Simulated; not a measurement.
The system is TlNi2S2.

```
CELL_PARAMETERS angstrom
-1.89600 1.89600 6.38500
1.89600 -1.89600 6.38500
1.89600 1.89600 -6.38500
ATOMIC_POSITIONS crystal
Tl 0.00000 0.00000 0.00000
Ni 0.25000 0.75000 0.50000
Ni 0.75000 0.25000 0.50000
S 0.64000 0.64000 0.00000
S 0.36000 0.36000 0.00000
```

```yaml
Program: an electronic-structure code
Task: relaxation of cell and atoms
Functional: LDA
Potentials_or_basis: built-in PAW
Cutoff: "420 eV (not typed: the program's choice for these potentials)"
k_mesh: 10 × 10 × 10
Occupations: fermi-dirac, width 0.05 eV
Spin: collinear spin, ferromagnetic start
Starting_moments: "[0.0, 1.0, 1.0, 0.0, 0.0] μB"
```

At the start: volume 18.36 Å³/atom.

Problem. Where does the relaxation end?

Solution. It ends after 8 steps and the volume is 16.70 Å³/atom (-9.1 %); space group I4/mmm (No. 139, to 0.05 Å); moment 0.00 μB per cell.

Step by step:
```csv
step,energy change (eV),largest force (eV/Å),volume (Å³)
1,0.0000,2.1805,91.81
2,-0.5457,1.3846,85.95
3,-0.7109,0.6328,81.58
4,-0.7528,0.1641,83.44
5,-0.7550,0.0349,83.44
6,-0.7554,0.0014,83.48
7,-0.7556,0.0067,83.49
8,-0.7535,0.0072,83.49
```

Final structure:
```cif
data_structure
_symmetry_space_group_name_H-M 'P 1'
_symmetry_Int_Tables_number 1
_cell_length_a 6.7410
_cell_length_b 6.7410
_cell_length_c 6.7410
_cell_angle_alpha 148.474
_cell_angle_beta 148.474
_cell_angle_gamma 45.186
_cell_volume 83.49
loop_
_atom_site_label
_atom_site_type_symbol
_atom_site_fract_x
_atom_site_fract_y
_atom_site_fract_z
_atom_site_occupancy
Tl1 Tl 0.00000 0.00000 0.00000 1
Ni1 Ni 0.25000 0.75000 0.50000 1
Ni2 Ni 0.75000 0.25000 0.50000 1
S1 S 0.65264 0.65264 0.00000 1
S2 S 0.34736 0.34736 0.00000 1
```

Caveat: the plane-wave basis is chosen anew once the cell has moved, so the energies of steps on either side of that aren't comparable; the PAW data sets come from PBE, with cores solved anew for the run's functional, which leaves a small shift of forces and pressure; the starting moments weren't kept.

Run time: the LDA cell relaxation behind this (5 atoms in its input) took 91 s (wall time) on 2 threads of Intel Xeon 6975P-C (Granite Rapids), with a peak memory of 0.78 GiB. Launch command: `dft run input.yaml --threads 2 --pin off --max-ram 5632MiB --backend cpu --events-out ev --progress --plain --runs-dir out`. The host was shared, and the program was a development build.
